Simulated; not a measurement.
## AlCu: a faulty run and its cure

Intended: AlCu, PBE, plane waves and PAW. The input:

```yaml
crystal:
  lattice:
    - [6.0326693261, -2.0525, 0.0]
    - [6.0326693261, 2.0525, 0.0]
    - [-3.9605040429, 0.0, 5.6660371475]
  atoms:
    - { symbol: Al, position: [0.5, 0.5, 0.5] }
    - { symbol: Al, position: [0.155, 0.155, 0.853] }
    - { symbol: Al, position: [0.845, 0.845, 0.147] }
    - { symbol: Al, position: [0.382, 0.382, 0.777] }
    - { symbol: Al, position: [0.618, 0.618, 0.223] }
    - { symbol: Cu, position: [0.0, 0.0, 0.0] }
    - { symbol: Cu, position: [0.256, 0.256, 0.272] }
    - { symbol: Cu, position: [0.744, 0.744, 0.728] }
    - { symbol: Cu, position: [0.109, 0.109, 0.446] }
    - { symbol: Cu, position: [0.891, 0.891, 0.554] }
basis:
  ecutwfc: 420
kpoints:
  mp_grid: { grid: [10, 10, 10] }
hamiltonian:
  xc: pbe
scf:
  occupations: { method: fixed }
output:
  forces: true
  stress: true
  eigenvalues: true
```

Command:

```bash
dft run input.yaml --threads 2 --pin off --max-ram 5120MiB --backend cpu --events-out ev --progress --plain --runs-dir out
```

From the log (HF is the Harris–Foulkes energy, dr2 the density residual in eV):

```text
Pseudopotential: Al, paw, valence charge 3, recommended cutoff 420 eV (normal)
Pseudopotential: Cu, paw, valence charge 19, recommended cutoff 420 eV (normal)
Crystal: 10 atoms, lattice volume = 140.314 Å³
Basis set: ecut = 420 eV, 2765 PW (Γ), exchange–correlation on 90×90×96 points (8 copies of the dense FFT grid, shifted against one another)
Bands: 66, of which v1, the nominal top of the filled ones, is band 55 counted from 1 (54 counted from 0)
Symmetry: 4 space group operations
Space group: C2/m (ITA 12), of the structure as read, at distance tolerance 5.2e-5 Å
k-points: 282 of 1000
Initial density: superposition of atomic densities, corrected by the library's trained network
SCF iter   1: HF=-35814.607215 eV  Δρ=4.05e-3  dr2=2.70e-2
SCF iter   2: HF=-35814.604959 eV  Δρ=3.92e-3  dr2=1.42e-2
SCF iter   3: HF=-35814.602846 eV  Δρ=2.33e-3  dr2=8.25e-3
SCF iter   4: HF=-35814.601547 eV  Δρ=8.18e-4  dr2=1.24e-3
   ...
SCF iter   8: HF=-35814.601268 eV  Δρ=6.28e-5  dr2=3.69e-6
SCF iter   9: HF=-35814.601268 eV  Δρ=2.06e-5  dr2=3.91e-7
SCF iter  10: F=-35814.601268 eV  HF=-35814.601268 eV  Δρ=3.82e-6  dr2=1.72e-8
SCF 1 converged in 10 iterations: F = -35814.601268 eV  dr2 = 1.72e-8
SCF converged after 10 iterations
Free energy (F): -35814.601268 eV
E sigma→0 (E₀):  -35814.601268 eV
Fermi energy:    13.321390 eV
--- Forces (eV/Å), atoms counted from 1 ---
  atom   1  Al     0.00000000     0.00000000     0.00000000
  atom   2  Al     0.24128417     0.00000000    -0.20991546
  atom   3  Al    -0.24128417    -0.00000000     0.20991546
  atom   4  Al    -0.05201030     0.00000000    -0.44585503
  atom   5  Al     0.05201030    -0.00000000     0.44585503
  atom   6  Cu     0.00000000     0.00000000    -0.00000000
  atom   7  Cu     0.06264526    -0.00000000     0.32364667
  atom   8  Cu    -0.06264526     0.00000000    -0.32364667
  atom   9  Cu    -0.02626338    -0.00000000     0.17430321
  atom  10  Cu     0.02626338     0.00000000    -0.17430321
--- Stress (GPa, compression-positive) ---
       -0.102631       0.000000       1.341661
        0.000000       3.536789       0.000000
        1.341661       0.000000       1.303048
  P = ⅓ Tr σ = 1.5791 GPa (15.791 kbar)
```

Problem. Which fault does the input hold?
A. One k-point for a metal
B. Fixed occupations on a metal
C. Starting moments far too small
D. Spin-orbit coupling without non-collinear spin
E. A cutoff meant in rydberg typed as eV

Solution. B. Bands cross the Fermi level, so no fixed count of filled bands holds at every k-point. The cure is a smearing.

Mended input, as a difference:

```diff
 scf:
-  occupations: { method: fixed }
+  occupations: { method: gaussian, width: 0.1 }
```

Result of the mended run: a pressure of 0.67 GPa, a largest force of 0.591 eV/Å, no gap. The faulty run's energy lay 92.1 meV per atom higher. The faulty run also carried warnings: band overlap at count; metallic iterate.

Time of the mended run: 44 s on 2 threads of Intel(R) Xeon(R) 6975P-C (Granite Rapids), on a shared host, peak memory 1.7 GiB.